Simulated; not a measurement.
## TiPd: the effect of functional

Crystal: TiPd.

```
Pd Ti
1.0
     2.75725    0.00000    0.00000
     0.00000    2.75725    0.00000
     0.00000    0.00000    3.78685
Pd Ti
1 1
Direct
  0.50000 0.50000 0.50000
  0.00000 0.00000 0.00000
```

The cell comes from a database or a generator and needn't be the stable form of this composition.

The cell isn't the ideal one: volume scaled by 0.94.

Alike in all runs:

- Program: an electronic-structure code
- Task: single point
- Potentials or basis: built-in PAW
- k mesh: 9 × 9 × 7
- Occupations: fermi-dirac, width 0.05 eV
- Spin: no spin polarisation

Question: One run gave: pressure 11.8 GPa. Which functional did it use?
A. LDA
B. PBEsol
C. r2SCAN

Answer: C.

```csv
functional,cutoff,pressure (GPa)
LDA,420 eV (not typed: the program's choice for these potentials),1.6
PBEsol,420 eV (not typed: the program's choice for these potentials),7.3
r2SCAN,500 eV (not typed: the program's choice for these potentials),11.8
```

Caveats: the PAW data sets come from PBE, with cores solved anew for the run's functional, which leaves a small shift of forces and pressure.

Wall time of the runs with 2 atoms in the input: PBEsol single point, 2.2 s; LDA single point, 2.7 s; r2SCAN single point, 5.9 s. They ran on one thread of Intel Xeon at 2.3 GHz. Each time covers all that its run computed. The hosts were shared with other jobs. The program was a development build.
